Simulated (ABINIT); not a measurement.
# Cu3Pt: single point with PBE

Cu3Pt:

```
Pt Cu
1.0
     3.71000    0.00000    0.00000
     0.00000    3.71000    0.00000
     0.00000    0.00000    3.71000
Pt Cu
1 3
Direct
  0.00871 0.99377 0.99237
  0.50309 0.50431 0.00551
  0.48735 0.00597 0.50376
  0.01087 0.50493 0.52404
```

The cell isn't the ideal one: atoms moved at random, drawn with an rms of 0.05 Å.

```json
{"Program": "ABINIT 10.8.3 (patched build)", "Task": "single point", "Functional": "PBE", "Potentials or basis": "JTH PAW PBE v2.0", "Cutoff": "707 eV", "k mesh": "7 × 7 × 7", "Occupations": "fermi-dirac, width 0.05 eV", "Spin": "no spin polarisation", "Fine-grid cutoff": "1306.15 eV"}
```

```
Pressure                                              : 3.9 GPa
Largest force                                         : 1.206 eV/Å
Band gap on the k mesh                                : none (metal or under the smearing width)
Valence electrons inside the program's atomic spheres : Pt 8.69; Cu 17.36, 17.37
```

Forces in eV/Å, atoms in the order of the input:
```
Pt  -0.591  0.480  0.935
Cu   0.224 -0.206  0.170
Cu   0.666 -0.019 -0.263
Cu  -0.299 -0.256 -0.842
```

Stress tensor (GPa, compression positive):
```
 3.55 -0.07 -0.35
-0.07  4.17  0.53
-0.35  0.53  3.95
```

Levels at points of the mesh, in eV from the Fermi level:
```
           k point  band 29  band 30  band 31  band 32  band 33  band 34  band 35  band 36  band 37  band 38
(0.00, 0.00, 0.00)    -0.71    -0.68    -0.15    -0.14    -0.13     1.85     1.86     1.89     7.10     8.76
```

It took 35 min on 1 thread of Intel(R) Xeon(R) Platinum 8259CL CPU @ 2.50GHz (Skylake/Cascade Lake), with other jobs on the host, peak memory 0.47 GiB.

The run has no spin-orbit coupling, so splittings on Pt are missing.
